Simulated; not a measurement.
# Structures of NbCd$_{3}$: which is lowest?

Plane-wave DFT with scalar-relativistic PAW potentials, cutoff 420 eV, Γ-centred meshes chosen by cell and gap, Gaussian smearing with energies taken to zero width. Every cell was relaxed (cell and atoms) in a run of its own, within the symmetry of its start. Functional: PBE.

Relaxed structures (starts from databases or built by putting these elements on another compound's sites):
A. P6/mmm, 4 atoms in the computed cell, a = 5.761 Å, c = 2.847 Å; sites (symmetry × multiplicity) Nb 6/mmm × 1, Cd mmm × 3; start: built
B. Fm-3m, 4 atoms in the computed cell, a = 6.878 Å; sites (symmetry × multiplicity) Nb m-3m × 4, Cd -43m × 8 + m-3m × 4; start: built
C. Pm-3m, 4 atoms in the computed cell, a = 4.307 Å; sites (symmetry × multiplicity) Nb m-3m × 1, Cd 4/mm.m × 3; start: database
D. Pm-3n, 8 atoms in the computed cell, a = 5.542 Å; sites (symmetry × multiplicity) Nb m-3. × 2, Cd -4m.2 × 6; start: built

**Question.** Rank them by energy. Could pressure change the order?

**Answer.**
```tsv
structure	group	E − E(lowest) (meV/atom)	V (Å³/atom)	gap on mesh (eV)
C	Pm-3m	0.0	19.97	0.00
A	P6/mmm	22.8	20.46	0.00
B	Fm-3m	275	20.33	0.00
D	Pm-3n	385	21.27	0.00
```

C is lowest, 23 meV/atom under A. The lowest is also the densest of these, so pressure wouldn't bring one of the others in at first order. Other structures may lie lower than all of these, and vibrations aren't counted.

Run times: 4 timed runs behind this (PBE cell relaxation; inputs of 4 to 8 atoms) took 24 s to 1.9 min of wall time each, on one thread of Arm Neoverse V1 or Intel Xeon 6975P-C (Granite Rapids). Launch command: `dft run input.yaml --threads 1 --pin off --max-ram 2560MiB --backend cpu --events-out ev --progress --plain --runs-dir out`. The hosts were shared, so the times are rough. The program was a development build.
